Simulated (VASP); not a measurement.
CaSi3Ir, 5 atoms in the cell. It takes space group I4mm (No. 107, tetragonal). Conventional cell: a = 4.189 Å, b = 4.189 Å, c = 9.887 Å, α = 90.00°, β = 90.00°, γ = 90.00°. Ir (site symmetry 4mm) has 5 Si at 2.35 to 2.37 Å as nearest neighbours. Ca (site symmetry 4mm) has 12 Si at 3.10 to 3.31 Å and 5 Ir at 3.30 to 3.49 Å as nearest neighbours. Around Si (site symmetry 2mm) lie 2 Ir at 2.37 Å and 2 Si at 2.57 Å. Si (site symmetry 4mm) is surrounded by 1 Ir at 2.35 Å and 4 Si at 2.57 Å. The cell is a database's computed one.

| Property | Result |
| --- | --- |
| Program | VASP 6.6.1 |
| Task | band structure |
| Functional | PW91 |
| Potentials or basis | VASP PAW PBE potentials, release 64 (Ir, Ca_sv, Si) |
| Cutoff | 520 eV |
| k mesh | 7 × 7 × 7 |
| Occupations | fermi-dirac, width 0.05 eV |
| Spin | no spin polarisation |
| Further INCAR settings | ALGO = Normal; EDIFF = 1e-06; NBANDS = 24 |

Potentials or basis: VASP PAW PBE potentials, release 64 (Ir, Ca_sv, Si).

Launch:

```bash
$ cat potpaw_PBE.64/Ir/POTCAR potpaw_PBE.64/Ca_sv/POTCAR potpaw_PBE.64/Si/POTCAR > POTCAR
$ cp INCAR.step1 INCAR
$ cp KPOINTS.step1 KPOINTS
$ mpirun -np 1 vasp_std > vasp.out
$ cp INCAR.step2 INCAR
$ cp KPOINTS.step2 KPOINTS
$ mpirun -np 1 vasp_std > vasp.out
```

Hardware: 1 thread of AMD EPYC 9R45 (Zen 5), on a shared host.

Question: How long does it take, and how much memory?

Answer: It took 4.5 min on 1 thread of AMD EPYC 9R45 (Zen 5) (shared host), peak memory 0.44 GiB. Counts: scf iterations 8, k points 110.
